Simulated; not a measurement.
**How YRh stores the work of compression**

Method: DFT PBEsol, scalar-relativistic, plane waves, PAW. (420 eV cutoff, 12×12×12 k-mesh, Gaussian smearing of 0.10 eV, no spin polarisation)

Reference structure (relaxed):

```yaml
crystal:
  lattice:
    - [3.38340, 0.00000, 0.00000]
    - [0.00000, 3.38340, 0.00000]
    - [0.00000, 0.00000, 3.38340]
  atoms:
    - { symbol: Y, position: [0.50000, 0.50000, 0.50000] }
    - { symbol: Rh, position: [0.00000, 0.00000, 0.00000] }
```

Cell and atoms were relaxed at each target pressure within the start's symmetry (Pm-3m), at zero temperature; other phases can be more stable under pressure. H = E + PV with P the target; E is the free energy at the smearing used, whose derivative the pressure is, per atom and counted from zero pressure. The mesh named is that at zero pressure; some other pressures ran on another.

| P (GPa) | V (Å³/atom) | E − E0 (meV) | H − H0 (meV) |
| --- | --- | --- | --- |
| 0 | 19.365 | 0.0 | 0.0 |
| 1 | 19.211 | 0.5 | 120.4 |
| 4 | 18.771 | 7.3 | 476.0 |
| 12 | 17.832 | 53.4 | 1389.0 |
| 25 | 16.674 | 182.9 | 2784.7 |
| 50 | 15.140 | 533.3 | 5258.1 |
| 90 | 13.595 | 1193.5 | 8830.3 |

Question: Thermodynamics gives dH/dP = V along a relaxed path. Integrate V over P by the trapezoid rule and compare with the computed enthalpies.

Answer: With 1 eV/Å³ = 160.22 GPa, each step adds the mean volume times ΔP / 160.22:
```tsv
P (GPa)	∫V dP (meV)	H − H0 (meV)	difference (meV)
1	120.4	120.4	0.0
4	476.0	476.0	0.0
12	1389.8	1389.0	0.8
25	2789.7	2784.7	5.1
50	5271.8	5258.1	13.7
90	8858.8	8830.3	28.5
```

V(P) curves upward, so the trapezoid rule runs high; integrating a smooth curve through the same points (P as a polynomial of degree 4 in ln V) puts that excess at about 27.9 meV at 90 GPa, against the 28.5 meV found.

Question: At 90 GPa, how much of the enthalpy change is stored energy and how much is the PV term?

Answer: E rises by 1194 meV/atom and PV is 90 × 13.595 / 160.22 = 7637 meV/atom, so PV makes 86 % of ΔH. So between rival structures at high pressure a small difference in volume can outweigh the difference in energy: 1 % of this volume is worth 76.4 meV/atom at this pressure.

Question: What bulk modulus do the lowest pressures give?

Answer: From the pressures that the runs reached, -1.00 GPa (19.530 Å³) and 1.00 GPa (19.211 Å³), B = −ΔP/Δln V = 2.00 / 0.0165 = 121 GPa, a mean over that range.

Time and hardware: 8 of the runs behind this (inputs of 2 atoms) took 7.5 to 22 s of wall time each (median 15 s), on 1 to 2 threads of Arm Neoverse V1 or Intel Xeon Platinum 8488C (Sapphire Rapids). For example: PBEsol cell relaxation, 9.6 s on 2 threads. Launch command of the longest: `dft run input.yaml --threads 1 --pin off --max-ram 2560MiB --backend cpu --events-out ev --progress --plain --runs-dir out`. The hosts were shared, and the program was a development build.
